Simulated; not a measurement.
Relaxing VPt2

These are results of DFT PBEsol, scalar-relativistic, plane waves, PAW, not measurements. Settings: 420 eV cutoff, 14×10×4 k-mesh, Gaussian smearing of 0.10 eV, no spin polarisation.

What was changed: equal strain along all axes, cell held, atoms relaxed: -2.0 %.

Spin–orbit coupling is left out, which can shift energies with elements as heavy as these.

Command:

```bash
dft run input.yaml --threads 1 --pin off --max-ram 2560MiB --backend cpu --events-out ev --progress --plain --runs-dir out
```

Input:

```yaml
crystal:
  lattice:
    - [2.6532866046, 0.0, 0.0]
    - [0.0, 3.708717201, 0.0]
    - [0.0, 0.0, 8.1342302015]
  atoms:
    - { symbol: V, position: [0.0, 0.0, 0.0] }
    - { symbol: V, position: [0.5, 0.5, 0.5] }
    - { symbol: Pt, position: [0.5, 0.5, 0.8392157787] }
    - { symbol: Pt, position: [0.0, 0.0, 0.6607842213] }
    - { symbol: Pt, position: [0.0, 0.0, 0.3392157787] }
    - { symbol: Pt, position: [0.5, 0.5, 0.1607842213] }
basis:
  ecutwfc: 420
kpoints:
  mp_grid: { grid: [14, 10, 4] }
hamiltonian:
  xc: pbesol
scf:
  occupations: { method: gaussian, width: 0.1 }
output:
  forces: true
  stress: true
  eigenvalues: true
relax:
  adjacent_minimum: "off"
  f_tol: 0.008
  max_steps: 40
```

F is the free energy.

Steps:

```csv
step,F − F(1) (eV),largest force component (eV/Å)
1,0.0000,0.092
2,-0.0002,0.071
3,-0.0005,0.000
4,-0.0005,0.000
```

Relaxed structure:

```
CELL_PARAMETERS angstrom
2.65329 0.00000 0.00000
0.00000 3.70872 0.00000
0.00000 0.00000 8.13423
ATOMIC_POSITIONS crystal
V 0.00000 0.00000 0.00000
V 0.50000 0.50000 0.50000
Pt 0.50000 0.50000 0.83887
Pt 0.00000 0.00000 0.66113
Pt 0.00000 0.00000 0.33887
Pt 0.50000 0.50000 0.16113
```

It takes space group Immm (No. 71, orthorhombic). The conventional cell has a = 2.653 Å, b = 3.709 Å, c = 8.134 Å, α = 90.00°, β = 90.00°, γ = 90.00°. V (site symmetry mmm) has 10 Pt at 2.63 to 2.76 Å and 2 V at 2.65 Å as nearest neighbours. Pt (site symmetry mm2) is surrounded by 7 Pt at 2.62 to 2.70 Å and 5 V at 2.63 to 2.76 Å.

The run converged. Time: 2.5 min on 1 thread of Arm Neoverse V1 (shared host), peak memory 0.69 GiB.